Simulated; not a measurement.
**GaN (P6_3mc): PBEsol against r²SCAN and LDA**

```
CELL_PARAMETERS angstrom
3.18257 0.00000 0.00000
-1.59129 2.75619 0.00000
0.00000 0.00000 5.18541
ATOMIC_POSITIONS crystal
Ga 0.33333 0.66667 0.99919
Ga 0.66667 0.33333 0.49919
N 0.33333 0.66667 0.37581
N 0.66667 0.33333 0.87581
```

This cell (11.37 Å³ an atom) was relaxed by PAW under PBEsol, and each functional gets its own cell relaxed so. Quantity: harmonic phonons by finite displacements (no LO-TO term; negative means unstable), on a 1×1×1 q mesh.

Runs: (1) PBEsol, all-electron LAPW, scalar-relativistic; k mesh 6×6×4, fixed occupations, basis error target 1 meV/atom. (2) r²SCAN, all-electron LAPW, scalar-relativistic; k mesh 8×8×4, fixed occupations, basis error target 1 meV/atom. (3) LDA, all-electron LAPW, scalar-relativistic; k mesh 6×6×4, fixed occupations, basis error target 1 meV/atom.

Under PBEsol: highest mode = 678 cm⁻¹, lowest optical at Γ = 137 cm⁻¹.

Problem. Which way does r²SCAN move the volume, and by how much?

Solution. a = 3.183, c = 5.184 Å, 11.37 Å³ an atom: the same within 0.1 %.

Problem. What does r²SCAN give for these quantities?

Solution. 

```
           quantity    PBEsol    r²SCAN  change
       highest mode  678 cm⁻¹  696 cm⁻¹    +3 %
lowest optical at Γ  137 cm⁻¹  142 cm⁻¹    +4 %
```

Problem. Which way does LDA move the volume, and by how much?

Solution. a = 3.152, c = 5.138 Å, 11.05 Å³ an atom: 2.8 % smaller.

Problem. What does LDA give for these quantities?

Solution. 

| quantity | PBEsol | LDA | change |
| --- | --- | --- | --- |
| highest mode | 678 cm⁻¹ | 699 cm⁻¹ | +3 % |
| lowest optical at Γ | 137 cm⁻¹ | 140 cm⁻¹ | +2 % |

Limits of these numbers: zone-boundary modes aren't tested.

Wall-clock times, where recorded: PBEsol phonon run, 3.5 min on one thread of Intel Xeon Platinum 8259CL (Skylake/Cascade Lake); LDA phonon run, 4.4 min on one thread of Arm Neoverse V2; r2SCAN phonon run, 8.1 min on one thread of Arm Neoverse V1. Launch command: `dft run input.yaml --threads 1 --pin off --max-ram 3072MiB --backend cpu --events-out ev --progress --plain --runs-dir out`. This isn't a like-for-like benchmark. The hosts were shared with other jobs. The program was a development build.
